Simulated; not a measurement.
# TePtSe (P3m1): band structure with PBEsol

Aim: the band structure of TePtSe with PBEsol.

All numbers are computed with an electronic-structure code; they aren't measurements. Logs are shortened: lines on timing, memory, paths and dates and some standing lists are left out, and cuts for length are marked.

## 1. Starting point

It takes space group P3m1 (No. 156, trigonal). The conventional cell has a = 3.908 Å, b = 3.908 Å, c = 5.342 Å, α = 90.00°, β = 90.00°, γ = 120.00°. Pt (site symmetry 3m) has 3 Se at 2.59 Å and 3 Te at 2.65 Å as nearest neighbours. Te (site symmetry 3m) has 3 Pt at 2.65 Å as nearest neighbours. Se (site symmetry 3m) is surrounded by 3 Pt at 2.59 Å.

The cell comes from a database or a generator and needn't be the stable form of this composition.

## 2. Band structure, PBEsol

input.yaml reads:

```yaml
crystal:
  lattice:
    - [3.9076674072, 0.0, 0.0]
    - [-1.9538337036, 3.3841392442, 0.0]
    - [0.0, 0.0, 5.34241448]
  atoms:
    - { symbol: Pt, position: [0.3333333333, 0.6666666667, 0.99248566] }
    - { symbol: Te, position: [0.0, 0.0, 0.25261467] }
    - { symbol: Se, position: [0.6666666667, 0.3333333333, 0.75489867] }
hamiltonian:
  xc: pbesol
  pseudopotentials: { kind: paw }
kpoints:
  mp_grid: { grid: [8, 8, 5] }
  band_path:
    path:
      - [[0.0, 0.0, 0.0], [0.5, 0.0, 0.0], [0.3333333333, 0.3333333333, 0.0], [0.0, 0.0, 0.0], [0.0, 0.0, 0.5], [0.5, 0.0, 0.5], [0.3333333333, 0.3333333333, 0.5], [0.0, 0.0, 0.5]]
      - [[0.5, 0.0, 0.5], [0.5, 0.0, 0.0]]
      - [[0.3333333333, 0.3333333333, 0.0], [0.3333333333, 0.3333333333, 0.5]]
    npoints: 14
scf:
  occupations: { method: fermi_dirac, width: 0.05 }
  n_extra_bands: 7
output:
  forces: true
  stress: true
  eigenvalues: true
  fatbands: true
```

Potentials or basis: built-in PAW.

Started as:

```console
$ dft run input.yaml --threads 2 --pin off --max-ram 5632MiB --backend cpu --events-out ev --progress --plain --runs-dir out
```

The program printed:

```text
Warning: RAYON_NUM_THREADS=2 ignored (pool sized by the plan → 2); use --threads N
scf.n_extra_bands = 7 over 25 filled bands (N_el = 50.0): the run solves 32 bands
Engine: dft, x86_64-unknown-linux-gnu
Pseudopotentials: kind: paw
Pseudopotential: Pt, paw, valence charge 18, recommended cutoff 420 eV (normal), Pt.paw
Pseudopotential: Te, paw, valence charge 16, recommended cutoff 420 eV (normal), Te.paw
Pseudopotential: Se, paw, valence charge 16, recommended cutoff 420 eV (normal), Se.paw
Functional definition: PBEsol
  exchange = pbesol_x
  correlation = pbesol_c
Crystal: 3 atoms, lattice volume = 70.649 Å³
Basis set: ecut = 420 eV, 1397 PW (Γ), exchange–correlation on 54×54×72 points (8 copies of the dense FFT grid, shifted against one another)
Bands: 32, of which v1, the nominal top of the filled ones, is band 25 counted from 1 (24 counted from 0)
Symmetry: 6 space group operations
Space group: P3m1 (ITA 156), of the structure as read, at distance tolerance 4.1e-5 Å
k-points: 40 of 320 (time reversal used)
Non-local potential: Pt, projectors of the file, l = 0: 3, l = 1: 2, l = 2: 2, l = 3: 1
Non-local potential: Te, projectors of the file, l = 0: 2, l = 1: 2, l = 2: 2, l = 3: 2
Non-local potential: Se, projectors of the file, l = 0: 2, l = 1: 2, l = 2: 3, l = 3: 1
PAW form: soft (Blöchl's): semilocal exchange-correlation on the pseudo side does not see the compensation charge
PAW frozen core: Pt, regenerated for the run's functional, and the local potential with it (the file was generated under x = pbe(κ = 0.804, μ = 0.2195149727645171), c = pbe(β = 0.06672455060314922))
PAW frozen core: Te, regenerated for the run's functional, and the local potential with it (the file was generated under x = pbe(κ = 0.804, μ = 0.2195149727645171), c = pbe(β = 0.06672455060314922))
PAW frozen core: Se, regenerated for the run's functional, and the local potential with it (the file was generated under x = pbe(κ = 0.804, μ = 0.2195149727645171), c = pbe(β = 0.06672455060314922))
PAW one-centre angular grid: Pt, 590 points (default); XC on 64 Gauss nodes
PAW one-centre angular grid: Te, 590 points (default); XC on 64 Gauss nodes
PAW one-centre angular grid: Se, 590 points (default); XC on 64 Gauss nodes
Initial density: superposition of atomic densities (neutral atoms: chi_scale 0, normalization atom), corrected by the library's trained network
Initial wavefunctions: pseudopotential atomic-orbital guess
Functional: x = pbesol(κ = 0.804, μ = 0.12345679012345678), c = pbesol(β = 0.046)
SCF iter   1: F=—  HF=-24710.691920 eV  |F-HF|=—  |Δ(HF+E_count)|=         —  Δρ=3.66e-3  dr2=9.54e-3  ethr=1.77e-3  ⟨swp⟩=6.6  Hψ=5643  notcnv=0  defer=6
preconditioner: auto → LDOS  [metal: Δε(μ)=0.102 eV  Ē_g=10.498 eV  σ=0.050 eV  W_gap=0.43  n_scr=22 (ndim 8)  ℏωp=20.7 eV  f_vac=0.031  D(μ)=0.85/eV (n_scr^D=2)  β→1.0]
SCF iter   2: F=—  HF=-24710.692502 eV  |F-HF|=—  |Δ(HF+E_count)|=   5.82e-4  Δρ=2.80e-3  dr2=7.35e-3  ethr=1.91e-5  ⟨swp⟩=2.0  Hψ=2788  notcnv=0  defer=52
SCF iter   3: F=—  HF=-24710.689827 eV  |F-HF|=—  |Δ(HF+E_count)|=   2.67e-3  Δρ=3.98e-4  dr2=1.75e-4  ethr=1.47e-5  ⟨swp⟩=2.3  Hψ=2269  notcnv=0  defer=52
SCF iter   4: F=—  HF=-24710.689792 eV  |F-HF|=—  |Δ(HF+E_count)|=   3.55e-5  Δρ=1.06e-4  dr2=8.03e-6  ethr=3.50e-7  ⟨swp⟩=2.0  Hψ=1868  notcnv=0  defer=52
SCF iter   5: F=—  HF=-24710.689789 eV  |F-HF|=—  |Δ(HF+E_count)|=   2.27e-6  Δρ=2.44e-5  dr2=3.31e-7  ethr=1.61e-8  ⟨swp⟩=2.0  Hψ=1790  notcnv=0  defer=52
SCF iter   6: F=-24710.689790 eV  HF=-24710.689790 eV  |F-HF|=1.53e-8  |Δ(HF+E_count)|=   3.23e-7  Δρ=6.85e-6  dr2=4.27e-8  ethr=2.00e-10  ⟨swp⟩=9.8  Hψ=6285  notcnv=0
SCF 1 converged in 6 iterations: F = -24710.689790 eV  dr2 = 4.27e-8
NSCF: frozen V_eff on 129 k-points
SCF converged after 6 iterations
Free energy (F): -24710.689790 eV
Harris-Foulkes:  -24710.689790 eV  (|F-HF|=1.53e-8)
Internal energy: -24710.682609 eV  (E = F + TS)
E sigma→0 (E₀):  -24710.686199 eV
Entropy (-TS):   -0.007181 eV (-2.394 meV/atom)
Fermi energy:    12.430681 eV
--- Per-component energies (eV) ---
  E_band       = -876.246053
  E_kinetic    = 936.676585
  E_local      = -5924.016323  (includes V_loc(G=0)·N_el)
  E_nonlocal   = -697.052207
  E_hartree    = 2884.233295
  E_xc         = -486.992854
  E_vxc        = -504.645190  (∫ρ·V_xc dr)
  E_paw        = -15769.988728  (= ΣΔE_a)
  E_vpaw       = -455.677543  (= ΣTr[D̂ρ^β])
  E_aug_tail   = -0.000589  (compensation charges beyond the density's cutoff)
  E_ewald      = -5655.212035
  E_core_change = 1.670247  (= ΣΔE_core)
  E_smearing   = -0.007181  (= −TS)
  E_closure    = -0.000000  (closes the sum)
  Σ components = -24710.689790   (vs F -24710.689790, Δ=0.00e0)
--- Forces (eV/Å), atoms counted from 1 ---
  atom   1  Pt    -0.00000000     0.00000000    -0.10198459
  atom   2  Te    -0.00000000    -0.00000000    -0.00456474
  atom   3  Se     0.00000000     0.00000000     0.10667086
  max |Σ_I F_I| component: 1.22e-4 eV/Å
--- Stress (GPa, compression-positive) ---
       -2.095311       0.000000       0.000000
        0.000000      -2.095311      -0.000000
       -0.000000      -0.000000      -3.036775
  P = ⅓ Tr σ = -2.4091 GPa (-24.091 kbar)
--- Band table (eV; the first three rows and the last of 40) ---
  k-point 0: bands = ["-86.7961", "-41.0016", "-41.0016", "-40.9306", "-35.9135", "-35.9135", "-35.9132", "-35.9094", "-35.9094", "-25.0746", "-25.0746", "-25.0571", "-25.0571", "-25.0508", "-2.1951", "0.7211", "5.7959", "6.6238", "6.6238", "8.7110", "8.7110", "9.8752", "11.7021", "11.7021", "13.1481", "13.8848", "13.8848", "15.4138", "16.7627", "18.9971", "18.9971", "22.1068"]
  k-point 1: bands = ["-86.7961", "-41.0016", "-41.0016", "-40.9306", "-35.9136", "-35.9136", "-35.9132", "-35.9094", "-35.9094", "-25.0746", "-25.0746", "-25.0571", "-25.0571", "-25.0508", "-2.0761", "0.3970", "6.3079", "6.6412", "6.6412", "8.7030", "8.7030", "9.8711", "11.5446", "11.5446", "12.2655", "14.1511", "14.1511", "15.8774", "17.3563", "18.8306", "18.8306", "21.6947"]
  k-point 2: bands = ["-86.7961", "-41.0016", "-41.0016", "-40.9306", "-35.9135", "-35.9135", "-35.9132", "-35.9094", "-35.9094", "-25.0746", "-25.0746", "-25.0571", "-25.0571", "-25.0507", "-1.8212", "-0.1386", "6.6700", "6.6700", "7.2823", "8.6911", "8.6911", "9.8056", "11.0476", "11.3274", "11.3274", "14.5850", "14.5850", "16.6254", "18.1984", "18.4947", "18.4947", "20.5322"]
  k-point 39: bands = ["-86.7961", "-41.0058", "-41.0045", "-40.9302", "-35.9139", "-35.9134", "-35.9131", "-35.9095", "-35.9093", "-25.0729", "-25.0712", "-25.0580", "-25.0570", "-25.0477", "-0.8758", "0.7169", "5.9938", "6.5868", "7.0335", "7.9921", "8.3110", "8.8482", "9.1241", "9.9492", "10.2155", "13.6903", "14.4568", "17.4066", "18.9456", "19.3555", "20.0271", "21.0569"]
```

It took 12 s on 2 threads of Intel Xeon Platinum 8488C (Sapphire Rapids), shared host; peak memory 0.48 GiB.

Results:

| Item | Value |
| --- | --- |
| Free energy | -24710.6898 eV |
| Pressure | -2.4 GPa |
| Largest force | 0.107 eV/Å |
| Band gap on the k mesh | none (metal or under the smearing width) |

Forces on the atoms (eV/Å):
```
Pt   0.000  0.000 -0.102
Te   0.000  0.000 -0.005
Se   0.000  0.000  0.107
```

Stress tensor (GPa, compression positive):
```
-2.10  0.00  0.00
 0.00 -2.10  0.00
 0.00  0.00 -3.04
```

Levels at the corners of the path, in eV from the Fermi level:
```tsv
point	band 23	band 24	band 25	band 26	band 27	band 28
Γ	-0.73	-0.73	0.72	1.45	1.45	2.98
M	-3.19	-3.14	-2.83	0.43	2.25	4.07
K	-2.37	-1.78	-1.77	-0.40	0.18	3.27
Γ	-0.73	-0.73	0.72	1.45	1.45	2.98
A	-1.59	-1.14	-1.14	2.23	2.23	4.37
L	-3.10	-2.51	-1.13	0.89	1.35	3.85
H	-3.38	-2.50	-2.40	1.60	2.24	5.55
A	-1.59	-1.14	-1.14	2.23	2.23	4.37
L	-3.10	-2.51	-1.13	0.89	1.35	3.85
M	-3.19	-3.14	-2.83	0.43	2.25	4.07
K	-2.37	-1.78	-1.77	-0.40	0.18	3.27
H	-3.38	-2.50	-2.40	1.60	2.24	5.55
```

Caveat: spin-orbit coupling is left out, which moves the levels of the heavy elements; the PAW data sets come from PBE, with cores solved anew for the run's functional, which leaves a small shift of forces and pressure.

## 3. For comparison

An earlier run on the cell as given: functional PBEsol; potentials or basis built-in PAW; cutoff 420 eV (not typed: the program's choice for these potentials); k mesh 8 × 8 × 5; occupations fermi-dirac, width 0.05 eV; no spin polarisation.

- Pressure: -2.4 GPa
- Largest force: 0.107 eV/Å
- Band gap on the k mesh: none (metal or under the smearing width)
